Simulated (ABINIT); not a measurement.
Al: single point with PBE

Al:

```
CELL_PARAMETERS angstrom
0.00000 -3.18244 0.00000
-3.18244 0.00000 0.00000
0.00000 0.00000 -3.18244
ATOMIC_POSITIONS crystal
Al 0.67549 0.56517 0.53582
Al 0.82451 0.93483 0.96418
```

This isn't the form of Al at room conditions, which is fcc.

| Item | Value |
| --- | --- |
| Program | ABINIT 10.8.3 (patched build) |
| Task | single point |
| Functional | PBE |
| Potentials or basis | JTH PAW PBE v2.0 |
| Cutoff | 408 eV |
| k mesh | 8 × 8 × 8 |
| Occupations | fermi-dirac, width 0.05 eV |
| Spin | no spin polarisation |
| Fine-grid cutoff | 816.342 eV |

The pressure is 50.8 GPa, the largest force is 11.978 eV/Å and the band gap on the k mesh is none (metal or under the smearing width).

Forces on the atoms (eV/Å):
```
Al   8.724  4.764  6.684
Al  -8.724 -4.764 -6.684
```

Stress tensor (GPa, compression positive):
```
63.70 22.46 31.24
22.46 -0.46 16.92
31.24 16.92 89.18
```

Levels at points of the mesh, in eV from the Fermi level:
| k point | band 1 | band 2 | band 3 | band 4 | band 5 | band 6 | band 7 |
| --- | --- | --- | --- | --- | --- | --- | --- |
| (0.00, 0.00, 0.00) | -11.32 | 1.35 | 1.79 | 2.01 | 2.17 | 3.50 | 5.07 |
| (0.50, 0.00, 0.00) | -9.06 | -5.96 | 2.87 | 3.37 | 3.39 | 7.10 | 7.50 |
| (0.00, 0.50, 0.00) | -8.35 | -7.06 | 3.32 | 4.38 | 5.22 | 5.52 | 6.16 |
| (0.50, 0.50, 0.00) | -6.11 | -4.98 | -3.24 | -1.55 | 4.63 | 7.22 | 9.21 |
| (0.00, 0.00, 0.50) | -8.10 | -7.39 | 4.12 | 4.70 | 5.15 | 5.37 | 6.06 |
| (0.50, 0.00, 0.50) | -5.89 | -5.28 | -2.94 | -1.97 | 5.58 | 6.97 | 8.98 |
| (0.00, 0.50, 0.50) | -5.32 | -4.83 | -3.67 | -3.00 | 7.13 | 8.15 | 8.92 |
| (0.50, 0.50, 0.50) | -3.36 | -3.13 | -1.31 | -0.60 | -0.09 | 0.78 | 1.68 |

It took 25 s on 1 thread of Arm Neoverse V1, with other jobs on the host, peak memory 0.12 GiB.

Caveat: the pressure on the cell as given is tens of GPa; forces of over 1 eV/Å show positions far from the minimum, so gaps and moduli don't describe the material at rest; the atomic spheres overlap.
